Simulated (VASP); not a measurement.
# AgI: convergence, spontaneous polarisation by Berry phases

AgI, P6_3mc (no. 186), 4 atoms in the cell. R2SCAN, Berry-phase polarisation along a path; PAW potentials I, Ag (PBE set). VASP 6.6.1.

Wanted: polarisation against the centrosymmetric parent within 0.01 C/m²; energy over the polar cell at the parent within 0.002 eV/atom.

Geometry: relaxed with this functional.

Polarisation against the centrosymmetric parent: it's counted from the planar hexagonal cell (step 0 of the path), so it is far larger than values against zinc blende.

The series start from Points on the path: 5; k mesh: 6x6x4; Plane-wave cutoff (eV): 320; SCF threshold (eV): 1e-6; Precision mode: Accurate; Projectors in real space: False. Each series keeps the choices made before it, and each single choice may use up half of a tolerance. Times cover all steps of a run.

## Points on the path

| Points on the path | Polarisation against the centrosymmetric parent (C/m²) | Energy over the polar cell at the parent (eV/atom) | Time (s) |
|---|---|---|---|
| 2 | 0.213 | 0.0903 | 98 |
| 3 | 0.213 | 0.0903 | 189 |
| 5 | 0.213 | 0.0903 | 678 |
| 9 (reference) | 0.213 | 0.0903 | 487 |

Chosen: 2, the loosest value from which every tighter one stays within half of the tolerance.

## k mesh

| k mesh | Polarisation against the centrosymmetric parent (C/m²) | Energy over the polar cell at the parent (eV/atom) | Time (s) |
|---|---|---|---|
| 2x2x1 | 0.211 | 0.1244 | 28 |
| 4x4x2 | 0.212 | 0.0945 | 72 |
| 6x6x4 | 0.213 | 0.0903 | 98 |
| 8x8x4 (reference) | 0.213 | 0.0900 | 175 |

Chosen: 6x6x4.

## Plane-wave cutoff (eV)

| Plane-wave cutoff (eV) | Polarisation against the centrosymmetric parent (C/m²) | Energy over the polar cell at the parent (eV/atom) | Time (s) |
|---|---|---|---|
| 200 | 0.213 | 0.0903 | 50 |
| 250 | 0.213 | 0.0911 | 56 |
| 290 | 0.213 | 0.0904 | 84 |
| 320 | 0.213 | 0.0903 | 98 |
| 400 (reference) | 0.213 | 0.0902 | 122 |

Chosen: 200.

## SCF threshold (eV)

| SCF threshold (eV) | Polarisation against the centrosymmetric parent (C/m²) | Energy over the polar cell at the parent (eV/atom) | Time (s) |
|---|---|---|---|
| 0.001 | 0.213 | 0.0906 | 30 |
| 0.0001 | 0.213 | 0.0902 | 32 |
| 1e-5 | 0.213 | 0.0903 | 37 |
| 1e-6 | 0.213 | 0.0903 | 50 |
| 1e-7 (reference) | 0.213 | 0.0903 | 50 |

Chosen: 0.001.

## Precision mode

| Precision mode | Polarisation against the centrosymmetric parent (C/m²) | Energy over the polar cell at the parent (eV/atom) | Time (s) |
|---|---|---|---|
| Accurate | 0.213 | 0.0906 | 30 |
| Normal | 0.213 | 0.0978 | 19 |
| Single | 0.213 | 0.0907 | 29 |

Chosen: Accurate; no other choice that stays within half of the tolerance saves 30 % of the time.

## Projectors in real space

| Projectors in real space | Polarisation against the centrosymmetric parent (C/m²) | Energy over the polar cell at the parent (eV/atom) | Time (s) |
|---|---|---|---|
| False | 0.213 | 0.0906 | 30 |
| Auto | 0.213 | 0.0906 | 38 |

Chosen: False.

## All choices together

| Input | Polarisation against the centrosymmetric parent (C/m²) | Energy over the polar cell at the parent (eV/atom) | Time (s) |
|---|---|---|---|
| program defaults, KSPACING-like mesh of 0.5 per A (naive) | no result | no result | 45 |
| chosen settings | 0.213 | 0.0906 | 30 |
| reference settings throughout | 0.213 | 0.0899 | 991 |

The tolerance is met.

## The input

INCAR:
```
SYSTEM = AgI
PREC = Accurate
ENCUT = 200
EDIFF = 0.001
ISMEAR = 0
SIGMA = 0.02
LREAL = .False.
LASPH = .True.
ALGO = Normal
NELM = 120
LWAVE = .False.
LCHARG = .False.
METAGGA = R2SCAN
LMIXTAU = .True.
LCALCPOL = .True.
DIPOL = 0.127 0.213 0.319
KPAR = 1
```

KPOINTS:
```
Automatic mesh
0
Gamma
  6 6 4
  0 0 0
```

POSCAR.step1:
```
AgI
 1.0000000000000000
     4.6459430116308322    0.0000000000000000    0.0000000000000000
    -2.3229715058154161    4.0235046726375892    0.0000000000000000
     0.0000000000000000    0.0000000000000000    7.5914293591224968
 I   Ag
   2   2
Direct
  0.3333333332999970  0.6666666667000030  0.5650000000000013
  0.6666666667000029  0.3333333332999969  0.0650000000000013
  0.3333333332999970  0.6666666667000030  0.0650000000000013
  0.6666666667000029  0.3333333332999969  0.5650000000000013
```

POSCAR.step2:
```
AgI
 1.0000000000000000
     4.6459430116308322    0.0000000000000000    0.0000000000000000
    -2.3229715058154161    4.0235046726375892    0.0000000000000000
     0.0000000000000000    0.0000000000000000    7.5914293591224968
 I   Ag
   2   2
Direct
  0.3333333332999970  0.6666666667000030  0.5025091863618296
  0.6666666667000029  0.3333333332999969  0.0025091863618297
  0.3333333332999970  0.6666666667000030  0.1274908136381729
  0.6666666667000029  0.3333333332999969  0.6274908136381729
```

Commands (each step's output is kept before the next begins):
```
cat potpaw_PBE.64/I/POTCAR potpaw_PBE.64/Ag/POTCAR > POTCAR
cp POSCAR.step1 POSCAR
mpirun -np 4 vasp_std > vasp.out
rm WAVECAR CHG
cp POSCAR.step2 POSCAR
mpirun -np 4 vasp_std > vasp.out
```

Limits: two points leave the branch of the polarisation undecided.

The chosen input took VASP 6.6.1 30 s on 4 cores (Intel Xeon Platinum 8375C @ 2.90GHz (Ice Lake)), a shared host.

## An input that fails: wide smearing, so the filled bands are not separate

It runs to its end, but its output holds no dipole.

Changes against the starting input:
```
(all steps)
- ISMEAR = 0
- SIGMA = 0.02
+ ISMEAR = -1
+ SIGMA = 1.0
```
